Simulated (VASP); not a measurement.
A run of VASP 6.6.1 is set up as follows.

Contents of INCAR:

```
SYSTEM = MgZnO2
PREC = Accurate ; ENCUT = 520
EDIFF = 1E-6 ; ISMEAR = 0
SIGMA = 0.02 ; LREAL = .False.
LASPH = .True. ; NELM = 100
ALGO = Normal ; ISIF = 2
LWAVE = .False. ; LCHARG = .False.
GGA = PE ; NBANDS = 21
```

The input KPOINTS:

```
regular mesh
0
Gamma
  9 9 6
  0 0 0
```

The input POSCAR:

```
MgZnO2
1.0
    3.2728755995      0.0000000000      0.0000000000
   -1.6364377997      2.8343934125      0.0000000000
    0.0000000000      0.0000000000      5.3136466370
Mg Zn O
1 1 2
Direct
    0.3333333300      0.6666666700      0.5045075039
    0.6666666700      0.3333333300     -0.0040243443
    0.3333333300      0.6666666700      0.8856320950
    0.6666666700      0.3333333300      0.3858847454
```

Potentials or basis: VASP PAW PBE potentials, release 64 (Mg, Zn, O).

The run is started by

```console
$ cat potpaw_PBE.64/Mg/POTCAR potpaw_PBE.64/Zn/POTCAR potpaw_PBE.64/O/POTCAR > POTCAR
$ mpirun -np 1 vasp_std > vasp.out
```

Estimate the band gap on the k mesh.

1.69 eV, direct.

Predict the largest force.

0.772 eV/Å.

What does it give for the pressure?

0.0 GPa.

Forces in eV/Å, atoms in the order of the input:
```
Mg   0.000  0.000 -0.408
Zn   0.000  0.000  0.772
O    0.000  0.000 -0.478
O    0.000  0.000  0.114
```

Caveat: an odd mesh through Γ misses points on the zone boundary, where band edges often lie.

Timing: the PBE single point behind this (4 atoms in its input) took 38 s of wall time on one MPI rank of Intel Xeon Platinum 8488C (Sapphire Rapids). The host was shared with other jobs.
